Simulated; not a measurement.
Input, command and steps of a relaxation.

```yaml
crystal:
  lattice:
    - [2.8796454246, 0.0, 0.0]
    - [0.0, 2.8796454246, 0.0]
    - [0.0, 0.0, 2.8736946433]
  atoms:
    - { symbol: Mn, position: [0.0, 0.0, 0.0], spin: 3.66 }
    - { symbol: Ni, position: [0.5, 0.5, 0.5], spin: 0.93 }
basis:
  ecutwfc: 420
kpoints:
  mp_grid: { grid: [14, 14, 14] }
hamiltonian:
  xc: pbesol
scf:
  occupations: { method: gaussian, width: 0.1 }
output:
  forces: true
  stress: true
  eigenvalues: true
  populations: true
magnetization:
  spin_polarized: true
relax:
  adjacent_minimum: "off"
  f_tol: 0.008
  max_steps: 50
  cell: { stress_tol: 0.08, p_target: -1.0 }
```

```bash
dft run input.yaml --threads 1 --pin off --max-ram 1331MiB --backend cpu --events-out ev --progress --plain --runs-dir out
```

Theory: DFT PBEsol, scalar-relativistic, plane waves, PAW.

Of 4 frames 3 are shown, positions in Å and forces in eV/Å; the SCF threshold varies from step to step. Steps run on the plane waves of an earlier cell, with a Pulay correction in the pressure. The basis is chosen afresh for the last frame, the zero of the energies, and at times for earlier ones too; energy and pressure step there, also at an unchanged geometry. The relaxation lowers the enthalpy F + PV at the target pressure, so the free energy itself can rise.

```xyz
2
Lattice="2.8796 0.0000 0.0000 0.0000 2.8796 0.0000 0.0000 0.0000 2.8737" Properties=species:S:1:pos:R:3:forces:R:3 pbc="T T T" step=1 free_energy_over_end_meV_per_atom=0.43 pressure_GPa=-1.72
Mn    0.0000    0.0000    0.0000    0.0000    0.0000    0.0000
Ni    1.4398    1.4398    1.4368    0.0000    0.0000    0.0000
2
Lattice="2.8770 0.0000 0.0000 0.0000 2.8770 0.0000 0.0000 0.0000 2.8715" Properties=species:S:1:pos:R:3:forces:R:3 pbc="T T T" step=2 free_energy_over_end_meV_per_atom=0.12 pressure_GPa=-1.27
Mn    0.0000    0.0000    0.0000    0.0000    0.0000    0.0000
Ni    1.4385    1.4385    1.4357    0.0000    0.0000    0.0000
2
Lattice="2.8752 0.0000 0.0000 0.0000 2.8752 0.0000 0.0000 0.0000 2.8704" Properties=species:S:1:pos:R:3:forces:R:3 pbc="T T T" step=4 free_energy_over_end_meV_per_atom=0.00 pressure_GPa=-0.99
Mn    0.0000    0.0000    0.0000    0.0000    0.0000    0.0000
Ni    1.4376    1.4376    1.4352    0.0000    0.0000    0.0000
```

Only parallel moments were tried here.

The run behind this (2 atoms in its input) took 1.7 min on one thread (processor not recorded). The program was a development build.
